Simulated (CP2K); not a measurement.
GaGeTe:

```
CELL_PARAMETERS angstrom
4.07217 0.00000 0.00000
-2.03608 3.52660 0.00000
-2.03608 -1.17553 12.00491
ATOMIC_POSITIONS crystal
Te 0.77273 0.88637 0.65910
Te 0.22727 0.11363 0.34090
Ge 0.35553 0.67776 0.03329
Ge 0.64447 0.32224 0.96671
Ga 0.49081 0.74541 0.23622
Ga 0.50919 0.25459 0.76378
```

The cell is a database's computed one.

Base run:

- Program: CP2K 2026.2
- Functional: TASK
- Potentials or basis: POTENTIAL_UZH Te GTH-SCAN-q6, Ge GTH-SCAN-q4, Ga GTH-SCAN-q13; TZVP-MOLOPT-SCAN-GTH basis
- Density cutoff: 9184 eV
- k mesh: 8 × 8 × 8
- Occupations: fermi-dirac, width 0.05 eV
- Spin: no spin polarisation

Its results: band gap on the k mesh 0.66 eV, direct; pressure 0.5 GPa; largest force 0.324 eV/Å.

Problem. The run is repeated on the same cell with these changes: functional from TASK to r2SCAN; occupations from fermi-dirac, width 0.05 eV to fermi-dirac, width 0.0259 eV. What comes out?

Solution. Band gap on the k mesh 0.54 eV, direct; pressure -1.0 GPa; largest force 0.318 eV/Å.

Caveats: spin-orbit coupling is left out, which moves the levels of the heavy elements; the basis of atomic orbitals isn't converged, which shifts pressures, moduli and gaps; the potentials were made for another functional, which shifts forces and pressure (some runs).

Wall-clock times with 6 atoms in the input: r2SCAN band structure, 2.4 min; TASK band structure, 2.6 min. They ran on 3 MPI ranks of AMD EPYC 7R43 (Zen 3). Launch command: `OMP_NUM_THREADS=1 mpirun -n 3 cp2k.psmp -i gagete_bands.inp -o gagete_bands.out`. Each time covers all that its run computed. The hosts were shared with other jobs.
